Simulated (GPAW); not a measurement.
Runs of GPAW 26.7.0 on CdS (Hawleyite). Symmetry: F-43m, No. 216, cubic system. The conventional cell has a = 5.833 Å, b = 5.833 Å, c = 5.833 Å, α = 90.00°, β = 90.00°, γ = 90.00°. Around Cd (site symmetry -43m) lie 4 S at 2.53 Å. S (site symmetry -43m) is surrounded by 4 Cd at 2.53 Å. 

| task | level | potentials or basis | spin | fixed moment (μB) | cell | k mesh | cutoff (eV) | optimizer | fmax | max steps | band path | band points | mesh quality | gap on the mesh (eV) | pressure (GPa) |
| --- | --- | --- | --- | --- | --- | --- | --- | --- | --- | --- | --- | --- | --- | --- | --- |
| single point | PBE | GPAW PAW data sets (gpaw-data 1.2.1), pw | off | - | as given | 8 × 8 × 8 | 600 | - | - | - | - | - | not flagged | 1.13 | 2.6 |
| relaxation of cell and atoms | TASK | GPAW PAW data sets (gpaw-data 1.2.1), pw | off | - | relaxed from: volume scaled by 1.04 | 6 × 6 × 6 | 600 | BFGS | 0.01 eV/Å | 40 | - | - | not flagged | (b) | 0.0 |
| electron localisation function | MS2 | GPAW PAW data sets (gpaw-data 1.2.1), pw | collinear, ferromagnetic start | - | volume scaled by 1.15 | 8 × 8 × 8 | 600 | - | - | - | - | - | not flagged | (a) | -5.5 |
| band structure | PBE+D3(BJ) | SG15 ONCV 1.2, pw | off | - | volume scaled by 0.8 | 9 × 9 × 9 | 1100 | - | - | - | GXWKGLUWLK,UX | 100 | not flagged | 1.57 | 24.0 |

Alike in all rows: smearing fermi-dirac 0.05 eV.

Q: Fill in the values left out.

A: (a) 1.16; (b) 2.37.

Caveats: the PAW data sets were made with another functional, which shifts forces and pressure a little (some runs); the real-space grid changes only in steps as the cell moves (some runs).

A k mesh can miss the band edges, and the runs leave out spin-orbit coupling on Cd.

The runs don't all hold the same shells in valence.

Run times: 4 timed runs behind this (inputs of 2 atoms) needed 27 s to 2.2 min of wall time each, on one thread of AMD EPYC 7R43 (Zen 3) or Intel Xeon 6975P-C (Granite Rapids). For example: PBE single point, 27 s; PBE+D3(BJ) band structure, 90 s; TASK cell relaxation, 2.2 min. Each time covers all that its run computed. The hosts were shared with other jobs, which can slow a run.
